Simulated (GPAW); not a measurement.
Runs of GPAW 26.7.0 on Mn3Si. The structure is cubic, space group Fm-3m (No. 225). Conventional cell: a = 5.722 Å, b = 5.722 Å, c = 5.722 Å, α = 90.00°, β = 90.00°, γ = 90.00°. Around Mn (site symmetry -43m) lie 4 Mn at 2.48 Å and 4 Si at 2.48 Å. Mn (site symmetry m-3m) is surrounded by 8 Mn at 2.48 Å. Around Si (site symmetry m-3m) lie 8 Mn at 2.48 Å. 

```tsv
level	gap on the mesh (eV)	pressure (GPa)	moment (μB)	relaxed volume (Å³/atom)
PBEsol+D3	none	-0.3	1.09	10.67
PBEsol	none	-0.1	(b)	(a)
PBEsol+D3(BJ)	none	0.0	1.09	10.61
PBEsol+D3(BJ)+ATM	none	-0.3	1.09	10.68
```

Alike in all rows: task relaxation of cell and atoms; potentials or basis PAW data sets generated in the run's folder for this functional, pw; spin collinear, ferromagnetic start; cell relaxed; k mesh 6 × 6 × 6; cutoff (eV) 600; smearing fermi-dirac 0.05 eV.

Problem. Fill in the values left out.

Solution. (a) 10.88; (b) 1.07.

Caveats: each step starts from the last one's moments, so a moment once lost doesn't come back; the real-space grid changes only in steps as the cell moves; pairwise dispersion overbinds metals, which lowers pressure and volume (some runs).

A gap of «none» marks a metal or a gap under the smearing width.

Time and hardware: 4 timed runs behind this (inputs of 4 atoms) needed 8.2 to 9.2 min of wall time each, on one thread of Arm Neoverse V2. Among them: PBEsol cell relaxation, 8.2 min; PBEsol+D3 cell relaxation, 8.5 min; PBEsol+D3(BJ) cell relaxation, 9.2 min. This isn't a like-for-like benchmark. The hosts were shared with other jobs, which can slow a run.
